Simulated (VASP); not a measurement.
# MgSe in VASP 6.6.1, single-point calculation

INCAR

```
LWAVE = .FALSE.
LASPH = .TRUE.
IBRION = -1
ISIF = 2
PREC = Accurate
NSW = 0
ENCUT = 520
NBANDS = 11
SIGMA = 0.02
ISMEAR = -1
LCHARG = .FALSE.
LREAL = .FALSE.
NELM = 120
GGA = PE
EDIFF = 1E-7
```

KPOINTS

```
KPOINTS created by Atomic Simulation Environment
0
Gamma
5 5 5
0 0 0
```

POSCAR

```
Mg Se
 1.0000000000000000
     0.0000000000000000    2.9735406499518717    2.9735406499518717
     2.9735406499518717    0.0000000000000000    2.9735406499518717
     2.9735406499518717    2.9735406499518717    0.0000000000000000
 Mg  Se
   1   1
Cartesian
  0.0000000000000000  0.0000000000000000 -0.0000000000000000
  1.4867703249759356  1.4867703249759356  1.4867703249759356
```

The recommended PBE PAW datasets give the neutral cell 8 valence electrons.

Command

```
mpirun -np 1 vasp_std
```

Task: How does this run end, and what does it give?

Result: It converged. Results: gap between bands v and c on the k mesh 2.64 eV; least direct gap on the k mesh 2.64 eV; pressure 1.1 GPa. Band v is the last that the valence electrons fill when counted band by band, and c is the next.

OSZICAR

```
N       E                     dE             d eps       ncg     rms          rms(c)
DAV:   1     0.243887350058E+02    0.24389E+02   -0.33416E+03   220   0.559E+02
DAV:   2    -0.594515325392E+01   -0.30334E+02   -0.28766E+02   287   0.933E+01
DAV:   3    -0.785212452246E+01   -0.19070E+01   -0.19036E+01   274   0.249E+01
DAV:   4    -0.786557693381E+01   -0.13452E-01   -0.13452E-01   244   0.257E+00
DAV:   5    -0.786569242995E+01   -0.11550E-03   -0.11550E-03   264   0.239E-01    0.299E+00
DAV:   6    -0.754092820879E+01    0.32476E+00   -0.68291E-01   238   0.292E+00    0.182E+00
DAV:   7    -0.750591768752E+01    0.35011E-01   -0.25594E-01   244   0.193E+00    0.102E+00
DAV:   8    -0.751143969853E+01   -0.55220E-02   -0.13955E-02   250   0.622E-01    0.356E-01
DAV:   9    -0.751122350997E+01    0.21619E-03   -0.45765E-04   238   0.104E-01    0.191E-01
DAV:  10    -0.751134456704E+01   -0.12106E-03   -0.51835E-04   244   0.961E-02    0.285E-02
DAV:  11    -0.751135426053E+01   -0.96935E-05   -0.60592E-05   241   0.305E-02    0.284E-02
DAV:  12    -0.751135589206E+01   -0.16315E-05   -0.86141E-06   253   0.124E-02    0.298E-03
DAV:  13    -0.751135592335E+01   -0.31294E-07   -0.13418E-07   247   0.200E-03
   1 F= -.75113559E+01 E0= -.75113559E+01  d E =-.557713E-11
```

Standard output (part)

```
POSCAR found type information on POSCAR MgSe
 POSCAR found :  2 types and       2 ions
 LDA part: xc-table for (Slater+PW92), standard interpolation
 POSCAR, INCAR and KPOINTS ok, starting setup
 WAVECAR not read
 entering main loop
```

On sound settings PBE gives a gap of 2.64 eV on its mesh and a pressure of 1.1 GPa for the intended cell.

Cost: the VASP run behind this (2 atoms in its input) needed 7.2 s on one MPI rank of Intel Xeon Platinum 8488C. The host was shared, so the time is rough.
